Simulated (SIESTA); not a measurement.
Slab: GeI2, a slab with vacuum.

```
CELL_PARAMETERS angstrom
4.13000 0.00000 0.00000
-2.06500 3.57668 0.00000
0.00000 0.00000 25.18500
ATOMIC_POSITIONS crystal
I 0.66667 0.33333 0.29780
Ge 0.00000 0.00000 0.36520
I 0.33333 0.66667 0.43260
I 0.66667 0.33333 0.56740
Ge 0.00000 0.00000 0.63480
I 0.33333 0.66667 0.70220
```

Base run:

| Property | Result |
| --- | --- |
| Program | SIESTA 5.4.2 |
| Functional | RPBE |
| Potentials or basis | PseudoDojo 0.4 standard (PBE files) |
| Basis | DZP (energy shift 0.003 Ry; two zetas on semicore shells) |
| Grid cutoff | 800 Ry |
| Energy shift | 0.003 Ry |
| k mesh | 8 × 8 × 1 |
| Occupations | fermi-dirac, width 0.05 eV |
| Spin | no spin polarisation |

Its results: band gap on the k mesh 2.14 eV, indirect (least direct gap 2.37 eV); largest force 0.995 eV/Å.

The run is repeated on the same cell with these changes: functional from RPBE to PBE. What comes out?

Band gap on the k mesh 2.09 eV, indirect (least direct gap 2.33 eV); largest force 0.825 eV/Å.

Caveats: spin-orbit coupling is left out, which moves the levels of the heavy elements; the cell's inner coordinates are idealised or old, which leaves forces on the atoms; the basis of atomic orbitals isn't converged, which shifts pressures, moduli and gaps; the potentials were made for another functional, which shifts forces and pressure (some runs).

Wall time of the runs with 6 atoms in the input: PBE band structure, 47 s; RPBE band structure, 53 s. They ran on one thread of AMD EPYC 9R45 (Zen 5). Launch command: `siesta GeI2.fdf > GeI2.out 2>&1`. The times give a sense of scale, and aren't a controlled comparison. The hosts were shared, so the times are rough.
